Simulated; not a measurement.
## Property card for Fe2Si

Theory: DFT PBEsol, scalar-relativistic, plane waves, PAW.

Settings: cutoff 420 eV, Γ-centred mesh 12×12×8 on the computed 6-atom cell, Gaussian smearing of 0.10 eV; collinear spin from starting moments 2.76 0.23 0.75 0.75 0 0 μB.

The structure is relaxed at this level of theory with its symmetry kept. Whether it is the stable form of this composition wasn't checked.

```cif
data_structure
_symmetry_space_group_name_H-M 'P-3m1'
_symmetry_Int_Tables_number 164
_cell_length_a 3.8832
_cell_length_b 3.8832
_cell_length_c 4.7757
_cell_angle_alpha 90.000
_cell_angle_beta 90.000
_cell_angle_gamma 120.000
_cell_volume 62.37
loop_
_atom_site_label
_atom_site_type_symbol
_atom_site_symmetry_multiplicity
_atom_site_Wyckoff_symbol
_atom_site_fract_x
_atom_site_fract_y
_atom_site_fract_z
_atom_site_occupancy
Fe1 Fe 1 a 0.00000 0.00000 0.00000 1
Fe2 Fe 1 b 0.00000 0.00000 0.50000 1
Fe3 Fe 2 d 0.33333 0.66667 0.82270 1
Si1 Si 2 d 0.33333 0.66667 0.32029 1
```

* Space group: P-3m1 (No. 164)
* Volume per atom: 10.39 Å³
* Formation energy from the elements' standard states (uncorrected): -0.479 eV/atom
* Kohn–Sham band gap: none (metal)
* Density of states at the Fermi level: 2.87 states/eV per cell
* Löwdin character within 0.5 eV of the Fermi level: Fe 3d 93 %
* Bulk modulus: 261 GPa
* Its pressure derivative: 4.4
* Bader charges (e): Fe (1 in the cell) 0.30, Fe (1 in the cell) -0.30, Fe (2 in the cell) -0.35, Si (2 in the cell) 0.35
* Total moment: 4.00 μB per cell
* Site moments (μB; atoms counted from 1 over the whole cell): Fe (atom 1) 2.51, Fe (atom 2) 0.21, Fe (atom 3) 0.68, Fe (atom 4) 0.68

Only this magnetic start was tried.

Cost: 6 runs of about 27 core-minutes in all, on Arm Neoverse V1 (shared hosts).